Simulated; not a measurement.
**CrCuSe2 (R3m): total moment held at 3.89 μB**

All numbers below come from DFT, LDA, all-electron PAW with datasets made for the crystal, scalar-relativistic.

Command: `dft run input.yaml --threads 2 --pin off --max-ram 6144MiB --backend cpu --events-out ev --progress --plain --runs-dir out`

```yaml
crystal:
  lattice:
    - [1.838, 1.0611697948, 6.4566666667]
    - [-1.838, 1.0611697948, 6.4566666667]
    - [0.0, -2.1223395895, 6.4566666667]
  atoms:
    - { symbol: Cr, position: [0.0, 0.0, 0.0], spin: 3.89 }
    - { symbol: Cu, position: [0.144, 0.144, 0.144] }
    - { symbol: Se, position: [0.261, 0.261, 0.261] }
    - { symbol: Se, position: [0.739, 0.739, 0.739] }
magnetization:
  spin_polarized: true
  initial_magnetization: 3.89
  spin_locking: { lock_magnetization: hard }
kpoints:
  mp_grid: { grid: [8, 8, 8] }
scf:
  occupations: { method: fermi_dirac, width: 0.05 }
  lower_state_search: "off"
hamiltonian:
  xc: lda
  pseudopotentials: { kind: all_electron, datasets: crystal }
output:
  forces: true
  stress: true
  eigenvalues: false
```

Log:

```
settings of this run that can trade accuracy for cost: output.eigenvalues: false. Do not mix this run's numbers with those of runs without the same settings; the input reference describes each key
basis.fft_grid_basis auto: the FFT boxes are laid along the combinations [[1, 0, -1], [0, 1, -1], [0, 0, 1]] of the cell's own vectors, 3.676, 3.676 and 6.797 Å long. The dense box has 24×24×45 points. Along the cell's own vectors, as sized, it would have 45×45×45, 3.52 times as many. Of the 6 symmetry operations that the crystal satisfies within crystal.symmetry.tolerance (time reversal apart; of …
hamiltonian.pseudopotentials.datasets: crystal makes datasets for this crystal and solves the spheres of its atoms anew in each pass: cutoff 380.0 eV, the density's 1520.0 eV; for an error of 0.50 meV an atom under PBE, 2.0 meV for the cell; an energy difference from a run of another recipe may be off by several times the error for the cell, under r2SCAN by more, where some 0.1 meV an atom stays a …
Engine: dft
Pseudopotentials: kind: all_electron
Pseudopotential: Cr, paw, valence charge 14, recommended cutoff 380 eV (normal), crystal/all_electron/lda/scalar/gaussian/Cr, Koelling and Harmon's equation, gaussian nucleus
Pseudopotential: Cu, paw, valence charge 19, recommended cutoff 380 eV (normal), crystal/all_electron/lda/scalar/gaussian/Cu, Koelling and Harmon's equation, gaussian nucleus
Pseudopotential: Se, paw, valence charge 16, recommended cutoff 380 eV (normal), crystal/all_electron/lda/scalar/gaussian/Se, Koelling and Harmon's equation, gaussian nucleus
Functional definition: SPW92
  exchange = slater_x
  correlation = pw_c
Crystal: 4 atoms, lattice volume = 75.560 Å³
Basis set: ecut = 380 eV, 1263 PW (Γ), FFT grids on a1−a3, a2−a3, a3
Bands: 42, of which v1, the nominal top of the filled ones, is band 33 counted from 1 (32 counted from 0)
Symmetry: 6 space group operations
Space group: R3m (ITA 160), of the structure as read, at distance tolerance 4.2e-5 Å
Magnetic group: BNS 160.65 (UNI 1295), of the structure as read, at distance tolerance 4.2e-5 Å
k-points: 65 of 512 (time reversal used)
Non-local potential: Cr, projectors of the file, l = 0: 2, l = 1: 2, l = 2: 2
Non-local potential: Cu, projectors of the file, l = 0: 2, l = 1: 2, l = 2: 2
Non-local potential: Se, projectors of the file, l = 0: 1, l = 1: 1, l = 2: 3
PAW form: soft (Blöchl's): semilocal exchange-correlation on the pseudo side does not see the compensation charge
PAW one-centre angular grid: Cr, 590 points (default); XC on its mesh's 1943 points in the sphere
PAW one-centre angular grid: Cu, 590 points (default); XC on its mesh's 1851 points in the sphere
PAW one-centre angular grid: Se, 590 points (default); XC on its mesh's 1847 points in the sphere
Initial density: superposition of atomic densities (chi_scale 0.1, normalization cell, long waves kept (reshape's long-wave potential 0.11 eV rms))
Starting moments: Σ|m| = 3.89 μB on 1 of 4 sites
Initial wavefunctions: pseudopotential atomic-orbital guess
Functional: x = slater, c = lda
iter 1 solved again at ethr=6.04e-2 eV; its pass at ethr=1.00e-1 eV (dr2=3.93e1 eV) is discarded
SCF iter   1: F=—  HF=-205588.202108 eV  |F-HF|=—  |Δ(HF+E_count)|=         —  Δρ=1.07e-1 (↑5.86e-2 ↓1.07e-1)  dr2=4.00e1  dr2_m=5.13e-1  M=3.890 μB ∫|m|=3.894 μB  β_m=0.30  ethr=6.04e-2  ⟨swp⟩=2.0  Hψ=27296  notcnv=0
preconditioner: auto → Kerker (q_TF=auto, 2.661 Å⁻¹)  [metal: Δε(μ)=0.003 eV  Ē_g=8.284 eV  σ=0.050 eV  W_gap=0.02  n_scr=28 (ndim 8)  ℏωp=23.0 eV  f_vac=0.043  D(μ)=5.18/eV (n_scr^D=48)]
[...]
SCF iter  12: F=—  HF=-205586.374325 eV  |F-HF|=—  |Δ(HF+E_count)|=   8.80e-6  Δρ=2.57e-5 (↑2.31e-5 ↓2.57e-5)  dr2=3.96e-6  dr2_m=8.39e-9  M=3.890 μB ∫|m|=3.896 μB  β_m=0.87  ethr=9.86e-8  ⟨swp⟩=3.0  Hψ=10214  notcnv=0
SCF iter  13: F=—  HF=-205586.374325 eV  |F-HF|=—  |Δ(HF+E_count)|=   2.74e-7  Δρ=3.31e-5 (↑3.31e-5 ↓1.96e-5)  dr2=2.88e-6  dr2_m=6.02e-8  M=3.890 μB ∫|m|=3.896 μB  β_m=0.94  ethr=6.09e-9  ⟨swp⟩=3.1  Hψ=13183  notcnv=0
SCF iter  14: F=—  HF=-205586.374325 eV  |F-HF|=—  |Δ(HF+E_count)|=   2.88e-9  Δρ=8.37e-6 (↑6.37e-6 ↓8.37e-6)  dr2=3.76e-7  dr2_m=1.35e-9  M=3.890 μB ∫|m|=3.896 μB  β_m=0.97  ethr=4.44e-9  ⟨swp⟩=2.0  Hψ=9755  notcnv=0  defer=1
[...]
Harris-Foulkes:  -205586.374330 eV  (|F-HF|=7.53e-8)
Internal energy: -205586.353948 eV  (E = F + TS)
E sigma→0 (E₀):  -205586.364139 eV
Entropy (-TS):   -0.020382 eV (-5.095 meV/atom)
Past the cutoff: the bands carry plane waves up to 1.75 times it, of which those up to 1.5 times it add -0.000699 eV an atom, each by itself; the spheres take 0.000560 eV an atom off the energy for waves past 1.75 times it
By the cutoff:   a pressure is off by up to 0.010 GPa (1.2 times the spheres' own share and the shells' term, over an atom's volume, and 0.004 GPa: a bound that held against runs at twice the plane waves)
Past the cutoffs: a stress includes 0.0075 GPa for waves and charges beyond them, in addition to the slope of what the spheres take
In the spheres:  the bands' charges fall short by 2.9e-5 e at most (sound up to 1e-3)
Fermi energy:    11.063326 (↑ 11.958447, ↓ 10.168205) eV
--- Per-component energies (eV) ---
  E_band       = -1393.776818
  E_kinetic    = 567.014554
  E_local      = -8903.559531  (includes V_loc(G=0)·N_el)
  E_nonlocal   = -2969.566770
  E_hartree    = 4257.296012
  E_xc         = -246.887554
  E_vxc        = -319.711223  (∫ρ·V_xc dr)
  E_paw        = -212957.663860  (= ΣΔE_a)
  E_vpaw       = -20814.949473  (= ΣTr[D̂ρ^β])
  E_ewald      = -7865.379111
  E_smearing   = -0.020382  (= −TS)
  E_closure    = 22532.392314  (closes the sum)
  Σ components = -205586.374330   (vs F -205586.374330, Δ=0.00e0)
  The terms above E_closure are by the made datasets' own strengths, without shells solved beside the bands.
--- Forces (eV/Å), atoms counted from 1 ---
  atom   1  Cr    -0.00000000    -0.00000000    -0.76971331
  atom   2  Cu    -0.00000000    -0.00000000    -0.75608487
  atom   3  Se     0.00000000     0.00000000     0.57319495
  atom   4  Se     0.00000000     0.00000000     0.95265988
  max |Σ_I F_I| component: 5.66e-5 eV/Å
--- Stress (GPa, compression-positive) ---
       -3.024392      -0.000000      -0.000000
       -0.000000      -3.024392      -0.000000
       -0.000000      -0.000000      -5.141608
  P = ⅓ Tr σ = -3.7301 GPa (-37.301 kbar)
settings of this run that can trade accuracy for cost: output.eigenvalues: false. Do not mix this run's numbers with those of runs without the same settings; the input reference describes each key
```

Site moments (μB): Cr1 3.05, Cu2 0.16, Se3 0.03, Se4 0.09. Cell moment 3.89 μB.

The magnetic group in the log treats spin as a scalar label, without spin–orbit coupling.

The runs typed with the search for lower states off end where their start leads. The magnetic state is the one that this cell and start allow. It needn't be the compound's measured order, which may need a larger cell or be absent.

It took 82 s on 2 threads of Arm Neoverse V2 (shared host), peak memory 2 GiB.
